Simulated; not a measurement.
Infrared modes and screening in PbHfO3 (Pm-3m)

Perturbation theory with PBEsol in a plane-wave code on the PBEsol cell, ground state and force constants on a 6×6×6 mesh. The values are computed, spin-unpolarised, and not measurements.

Space group Pm-3m (No. 221), cubic; a = 4.119 Å in the conventional setting, 13.98 Å³ an atom. Around Hf lie 6 O at 2.06 Å; around Pb lie 12 O at 2.91 Å; around O lie 2 Hf at 2.06 Å and 4 Pb at 2.91 Å.

```cif
data_structure
_symmetry_space_group_name_H-M 'Pm-3m'
_symmetry_Int_Tables_number 221
_cell_length_a 4.1189
_cell_length_b 4.1189
_cell_length_c 4.1189
_cell_angle_alpha 90.000
_cell_angle_beta 90.000
_cell_angle_gamma 90.000
_cell_volume 69.88
loop_
_atom_site_label
_atom_site_type_symbol
_atom_site_symmetry_multiplicity
_atom_site_Wyckoff_symbol
_atom_site_fract_x
_atom_site_fract_y
_atom_site_fract_z
_atom_site_occupancy
Hf1 Hf 1 b 0.50000 0.50000 0.50000 1
Pb1 Pb 1 a 0.00000 0.00000 0.00000 1
O1 O 3 c 0.00000 0.50000 0.50000 1
```

Optical modes without the longitudinal term (negative means imaginary):
```csv
ω (cm⁻¹),degeneracy,"IR intensity, summed over the level ((D/Å)²/amu)"
-120,3,68.81
108,3,0.00
141,3,35.55
569,3,60.84
```

One optical level at Γ is imaginary (120i cm⁻¹, printed negative): the cell isn't a minimum and would distort. By the program's warning the force constants, and with them frequencies and ε⁰, aren't converged on this mesh. Of the real levels 2 are infrared active, the strongest at 569 cm⁻¹.

ε∞: 6.77 in all directions. Born charges, averaged over directions: Hf +5.71, Pb +3.93, O -3.21 e.

For comparison, on the r2SCAN cell the mean ε∞ is 6.01 with r2SCAN (ground state on 6×6×6; least gap 2.91 eV).

Spin-orbit coupling is left out; in compounds of Pb, Bi, Tl or Hg it can lower a gap by up to about 1 eV, split its edges or invert the bands.

Run times: 7 timed runs behind this took 2 to 55 s of wall time each (median 6.5 s), on 4 threads of Arm Neoverse V1. For example: PBE band structure (5 atoms), 2 s; r2SCAN single point (5 atoms), 2.9 s; PBE relaxation (5 atoms), 4.1 s; PBEsol relaxation (5 atoms), 6.5 s; r2SCAN relaxation (5 atoms), 10 s; PBEsol phonon run, 55 s. Launch command: `dft run input.yaml --threads 4 --pin off --max-ram 6451MiB --backend cpu --events-out ev --progress --plain --runs-dir out`. This isn't a like-for-like benchmark. The hosts were shared, and the program was a development build.
